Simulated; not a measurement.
**Random displacements in BP**

The calculation used DFT PBE, scalar-relativistic, plane waves, PAW. Settings: plane waves to 420 eV, k-mesh 6×6×6 (Γ-centred), Gaussian smearing 0.05 eV. No spin polarisation. Energies are free energies at this smearing, counted from the undisturbed cell; pressure is positive in compression.

Zero of the scan (relaxed at this level):

```
B P
1.0
     4.54830    0.00000    0.00000
     0.00000   -4.54830    0.00000
     0.00000    0.00000   -4.54830
B P
4 4
Direct
  0.00000 0.00000 0.00000
  0.50000 0.50000 0.00000
  0.50000 0.00000 0.50000
  0.00000 0.50000 0.50000
  0.75000 0.75000 0.75000
  0.25000 0.25000 0.75000
  0.25000 0.75000 0.25000
  0.75000 0.25000 0.25000
```

The atoms are displaced (Å, in the unstrained cell):

```csv
atom,ux,uy,uz
B1,-0.220,-0.458,-0.079
B2,0.171,-0.303,0.325
B3,0.283,0.302,0.252
B4,-0.300,0.335,-0.474
P5,-0.228,-0.057,0.419
P6,0.250,0.180,-0.590
P7,0.175,-0.146,-0.313
P8,-0.130,0.147,0.462
```

Strain (Voigt, engineering shear): (0.0185, 0.0003, 0.0343, 0.0011, 0.0087, 0.0131).

Problem. What are the energy change, the stress and the forces?

Solution. ΔE = 2603.0 meV/atom; stress (xx, yy, zz, yz, xz, xy; compression positive) (75.02, 32.37, 43.91, -4.06, 7.11, 20.39) GPa.
| atom | Fx (eV/Å) | Fy | Fz |
| --- | --- | --- | --- |
| B1 | 24.62 | 12.30 | 14.24 |
| B2 | -3.22 | 2.44 | -4.74 |
| B3 | -2.53 | -16.68 | 11.11 |
| B4 | 1.73 | -0.10 | 0.89 |
| P5 | 12.45 | 10.27 | -14.02 |
| P6 | -0.90 | -1.45 | 2.83 |
| P7 | -9.59 | 6.14 | 5.26 |
| P8 | -22.56 | -12.91 | -15.56 |

Cost: 1 run of about 0.45 core-minutes, on Arm Neoverse V2 (shared hosts).